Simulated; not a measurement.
**VRu (Pm-3m)**

Method: DFT PBE, scalar-relativistic, plane waves, PAW.

Plane waves to 420 eV, a k mesh through Γ of 14×14×14 on the computed 2-atom cell and Gaussian smearing (0.10 eV); collinear spin from starting moments 0.64 0 μB.

The structure is relaxed at this level of theory with its symmetry kept. Whether it is the stable form of this composition wasn't checked.

```xyz
2
Lattice="3.0079 0.0000 0.0000 0.0000 3.0079 0.0000 0.0000 0.0000 3.0079" Properties=species:S:1:pos:R:3 pbc="T T T"
V     1.5040    1.5040    1.5040
Ru    0.0000    0.0000    0.0000
```

**Question.** Formation energy from the elements' standard states (uncorrected)?

**Answer.** -0.226 eV/atom.

**Question.** Density of states at the Fermi level?

**Answer.** 2.75 states/eV per cell.

**Question.** Löwdin character within 0.5 eV of the Fermi level?

**Answer.** V 3d 66 %, Ru 4d 31 %.

**Question.** Bulk modulus?

**Answer.** 240 GPa.

**Question.** Its pressure derivative?

**Answer.** 4.5.

**Question.** Bader charges (e)?

**Answer.** V (1 in the cell) 1.02, Ru (1 in the cell) -1.02.

**Question.** Total moment?

**Answer.** 0.59 μB per cell.

**Question.** Site moments (μB; atoms counted from 1 over the whole cell)?

**Answer.** V (atom 1) 0.58, Ru (atom 2) -0.05.

Only this magnetic start was tried.

Time and hardware: 11 of the runs behind this took 4.7 to 32 s of wall time each (median 12 s), on 1 to 4 threads of AMD EPYC 7R43 (Zen 3) or Arm Neoverse V1 (where recorded). Among them: PBE single point (7 runs), 11 to 25 s each on one thread; PBE cell relaxation, 24 s on 4 threads. Each time covers all that its run computed. Some hosts were shared, so the times are rough. The program was a development build.
